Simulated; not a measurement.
CdNi3N, settings compared

Launch command:

```bash
dft run input.yaml --threads 1 --pin off --max-ram 2560MiB --backend cpu --events-out ev --progress --plain --runs-dir out
```

input.yaml:

```yaml
crystal:
  lattice:
    - [3.851428, 0.0, 0.0]
    - [0.0, 3.851428, 0.0]
    - [0.0, 0.0, 3.851428]
  atoms:
    - { symbol: Cd, position: [0.0, 0.0, 0.0] }
    - { symbol: Ni, position: [0.0, 0.5, 0.5] }
    - { symbol: Ni, position: [0.5, 0.0, 0.5] }
    - { symbol: Ni, position: [0.5, 0.5, 0.0] }
    - { symbol: "N", position: [0.5, 0.5, 0.5] }
  symmetry: { tolerance: 0.0003 }
kpoints:
  mp_grid: { grid: [5, 5, 5], shift: [0, 0, 0] }
magnetization:
  spin_polarized: false
scf:
  occupations: { method: fermi_dirac, width: 0.0519 }
hamiltonian:
  pseudopotentials: { kind: paw }
  xc: pbesol
basis:
  ecutwfc: 420
output:
  forces: true
  stress: true
  eigenvalues: true
```

Origin of the cell: a database entry, scaled a little.

Output of this run (shortened):

```
Pseudopotentials: kind: paw
Pseudopotential: Cd, paw, valence charge 20, recommended cutoff 420 eV (normal), Cd.paw
Pseudopotential: Ni, paw, valence charge 18, recommended cutoff 420 eV (normal), Ni.paw
Pseudopotential: N, paw, valence charge 5, recommended cutoff 420 eV (normal), N.paw
Functional definition: PBEsol
  exchange = pbesol_x
  correlation = pbesol_c
Crystal: 5 atoms, lattice volume = 57.130 Å³
Basis set: ecut = 420 eV, 1141 PW (Γ), exchange–correlation on 54×54×54 points (8 copies of the dense FFT grid, shifted against one another)
Bands: 48, of which v1, the nominal top of the filled ones, is band 40 counted from 1 (39 counted from 0)
Symmetry: 48 space group operations
Space group: Pm-3m (ITA 221), of the structure as read, at distance tolerance 1.2e-3 Å
k-points: 10 of 125
[… 8 lines left out …]
Initial density: superposition of atomic densities (neutral atoms: chi_scale 0, normalization atom), corrected by the library's trained network
Functional: x = pbesol(κ = 0.804, μ = 0.123457), c = pbesol(β = 0.046)
SCF iter   1: F=—  HF=-25978.183271 eV  Δρ=1.97e-2  dr2=1.68e-1  defer=5
SCF iter   2: F=—  HF=-25978.150193 eV  Δρ=5.77e-3  dr2=2.41e-2  defer=25
SCF iter   3: F=—  HF=-25978.145112 eV  Δρ=1.71e-3  dr2=2.95e-3  defer=15
SCF iter   4: F=—  HF=-25978.144443 eV  Δρ=4.81e-4  dr2=1.25e-4  defer=15
SCF iter   5: F=—  HF=-25978.144409 eV  Δρ=1.02e-4  dr2=7.27e-6  defer=15
SCF iter   6: F=—  HF=-25978.144463 eV  Δρ=3.11e-5  dr2=4.81e-7  defer=15
SCF iter   7: F=—  HF=-25978.144463 eV  Δρ=1.57e-5  dr2=1.67e-7
SCF iter   8: F=-25978.144463 eV  HF=-25978.144463 eV  Δρ=2.47e-6  dr2=2.29e-9
SCF 1 converged in 8 iterations: F = -25978.144463 eV  dr2 = 2.29e-9
SCF converged after 8 iterations
Free energy (F): -25978.144463 eV
Harris-Foulkes:  -25978.144463 eV  (|F-HF|=6.22e-10)
Internal energy: -25978.117417 eV  (E = F + TS)
E sigma→0 (E₀):  -25978.130940 eV
Entropy (-TS):   -0.027046 eV (-5.409 meV/atom)
Fermi energy:    17.160759 eV
--- Per-component energies (eV) ---
  E_band       = -1199.041841
  E_kinetic    = 1485.372566
  E_local      = -13633.804714  (includes V_loc(G=0)·N_el)
  E_nonlocal   = 2005.915131
  E_hartree    = 5857.995938
  E_xc         = -487.585870
  E_vxc        = -624.053830  (∫ρ·V_xc dr)
  E_paw        = -8931.502915  (= ΣΔE_a)
  E_vpaw       = -2148.462649  (= ΣTr[D̂ρ^β])
  E_aug_tail   = 0.001803  (compensation charges beyond the density's cutoff)
  E_ewald      = -12275.471281
  E_core_change = 0.961925  (= ΣΔE_core)
  E_smearing   = -0.027046  (= −TS)
  Σ components = -25978.144463   (vs F -25978.144463, Δ=0.00e0)
--- Forces (eV/Å), atoms counted from 1 ---
  atom   1  Cd    -0.000000     0.000000     0.000000
  atom   2  Ni     0.000000     0.000000     0.000000
  atom   3  Ni     0.000000    -0.000000     0.000000
  atom   4  Ni     0.000000    -0.000000     0.000000
  atom   5  N      0.000000    -0.000000    -0.000000
  max |Σ_I F_I| component: 0.0 eV/Å
--- Stress (GPa, compression-positive) ---
       -8.183774       0.000000       0.000000
       -0.000000      -8.183774       0.000000
        0.000000       0.000000      -8.183774
  P = ⅓ Tr σ = -8.1838 GPa (-81.838 kbar)
```

The same input was run again with these changes:

1. `scf.mixing.algorithm` default → broyden; `scf.mixing.beta` default → 0.7; `crystal.symmetry` { tolerance: 0.0003 } → { detect: false }; `hamiltonian.xc` pbesol → rpbe
2. `scf.occupations.method` fermi_dirac → methfessel_paxton; `scf.occupations.width` 0.0519 → 0.01; `hamiltonian.hubbard` default → { sites: [{ species: Ni, l: d, u_eff: 3.0 }], double_counting: amf }
3. `scf.occupations.width` 0.0519 → 0.2
4. `hamiltonian.xc` pbesol → scan0x; `scf.max_iter` default → 75

```csv
run,end,SCF iterations,P (GPa),max force component (eV/Å),moment (μB),ΔE(σ→0) (meV/atom)
base,converged,8,-8.18,0.000,–,0
1,converged,11,5.73,0.000,–,–
2,converged,10,-8.08,0.000,–,–
3,converged,8,-7.25,0.000,–,0.51
4,input refused,0,–,–,–,–
```

Energies are compared only where functional, datasets, charge and starting cell are the same.

Not properties of the system: run 3 (too coarse or loose: `scf.occupations.width` = 0.2).

Caveats of the base run: no spin polarisation, so a magnetic state may lie lower; the k mesh is coarse if the cell is a metal.

Run 1: forces of this functional can be a tenth off on datasets made under PBE.
Run 3: wide smearing.

The base run ran for 2.2 s on 1 thread of Intel(R) Xeon(R) Platinum 8175M CPU @ 2.50GHz (Skylake/Cascade Lake), on a shared host, peak memory 0.39 GiB, from the program's own first density.
